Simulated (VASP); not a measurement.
Runs of VASP 6.6.1 on ZrTiN2. It takes space group P4/mmm (No. 123, tetragonal). Conventional cell: a = 3.159 Å, b = 3.159 Å, c = 4.460 Å, α = 90.00°, β = 90.00°, γ = 90.00°. Zr (site symmetry 4/mmm) has 6 N at 2.23 Å as nearest neighbours. Around Ti (site symmetry 4/mmm) lie 6 N at 2.23 Å. N (site symmetry 4/mmm) is surrounded by 2 Ti at 2.23 Å and 4 Zr at 2.23 Å. N (site symmetry 4/mmm) is surrounded by 2 Zr at 2.23 Å and 4 Ti at 2.23 Å. The cell comes from a database or a generator and needn't be the stable form of this composition.

```tsv
level	U	gap on the mesh (eV)	pressure (GPa)	relaxed volume (Å³/atom)
LDA+U	Ti d U = 8 eV, Zr d U = 8 eV	none	0.2	(a)
LDA+U	Ti d U = 3 eV, Zr d U = 3 eV	none	0.0	(b)
LDA+U	Ti d U = 4 eV, Zr d U = 4 eV	none	0.0	10.98
LDA+U	Ti d U = 5 eV, Zr d U = 5 eV	none	0.0	11.10
LDA+U	Ti d U = 2 eV, Zr d U = 2 eV	none	0.2	10.73
LDA	-	none	-0.1	10.50
LDA+U	Ti d U = 6 eV, Zr d U = 6 eV	none	0.1	11.22
```

Alike in all rows: task relaxation of cell and atoms; potentials or basis VASP PAW LDA potentials, release 64 (Zr_sv, Ti_sv, N); no spin polarisation; cell relaxed; k mesh 6 × 6 × 5; cutoff (eV) 600; smearing fermi-dirac 0.05 eV.

Task: Fill in the values left out.

Result: (a) 11.47; (b) 10.86.

Caveats: U without spin polarisation on a metal has little footing (some runs).

A k mesh can miss the band edges, and the runs leave out spin-orbit coupling on Zr.

A gap of «none» marks a metal or a gap under the smearing width.

Wall times with 4 atoms in the input: LDA+U cell relaxation (6 runs), 4.2 to 8.4 min each; LDA cell relaxation, 7.3 min. They ran on one MPI rank of Intel Xeon 6975P-C (Granite Rapids). Launch command: `mpirun -np 1 vasp_std > vasp.out`. This isn't a like-for-like benchmark. The hosts were shared with other jobs, which can slow a run.
